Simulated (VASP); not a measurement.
BaSrO2: single point with PBEsol

BaSrO2:

```
CELL_PARAMETERS angstrom
4.03395 0.00000 0.00000
0.00000 4.03395 0.00000
0.00000 0.00000 5.15641
ATOMIC_POSITIONS crystal
Ba 0.50000 0.50000 0.50000
Sr 0.00000 0.00000 0.00000
O 0.50000 0.50000 0.00000
O 0.00000 0.00000 0.50000
```

The cell comes from a database or a generator and needn't be the stable form of this composition.

The cell isn't the ideal one: strain +0.050 along x and y, -0.050 along z, atoms carried along.

* Program: VASP 6.6.1
* Task: single point
* Functional: PBEsol
* Potentials or basis: VASP PAW PBE potentials, release 64 (Ba_sv, Sr_sv, O)
* Cutoff: 520 eV
* k mesh: 8 × 8 × 6
* Occupations: gaussian, width 0.05 eV
* Spin: no spin polarisation
* Dipole correction: no
* Further INCAR settings: ALGO = Fast; EDIFF = 1e-07; NBANDS = 24

- Pressure: -4.4 GPa
- Band gap on the k mesh: 1.76 eV, indirect (least direct gap 1.81 eV)

Stress tensor (GPa, compression positive):
```
-7.13  0.00  0.00
 0.00 -7.13  0.00
 0.00  0.00  1.13
```

Levels at points of the mesh, in eV from the valence-band top:
```tsv
k point	band 13	band 14	band 15	band 16	band 17	band 18	band 19	band 20
(0.00, 0.00, 0.00)	-0.82	-0.68	-0.68	-0.05	1.76	2.14	4.46	4.46
(0.50, 0.00, 0.00)	-1.60	-1.51	-1.03	-0.09	4.39	4.63	4.80	5.03
(0.50, 0.50, 0.00)	-0.79	-0.58	-0.58	0.00	2.15	2.15	5.25	5.64
(0.00, 0.00, 0.50)	-1.23	-1.23	-0.80	-0.80	2.80	3.14	3.48	4.19
(0.50, 0.00, 0.50)	-1.89	-1.75	-1.75	-1.70	4.61	4.74	6.15	6.73
(0.50, 0.50, 0.50)	-1.68	-1.68	-0.73	-0.73	4.71	4.71	5.09	5.09
```

It took 120 s on 1 thread of AMD EPYC 9R45 (Zen 5), with other jobs on the host, peak memory 0.24 GiB.

Caveat: the PAW data sets were made with another functional, which shifts forces and pressure a little; spin-orbit coupling is left out, which moves the levels of the heavy elements. A k mesh can miss the band edges.
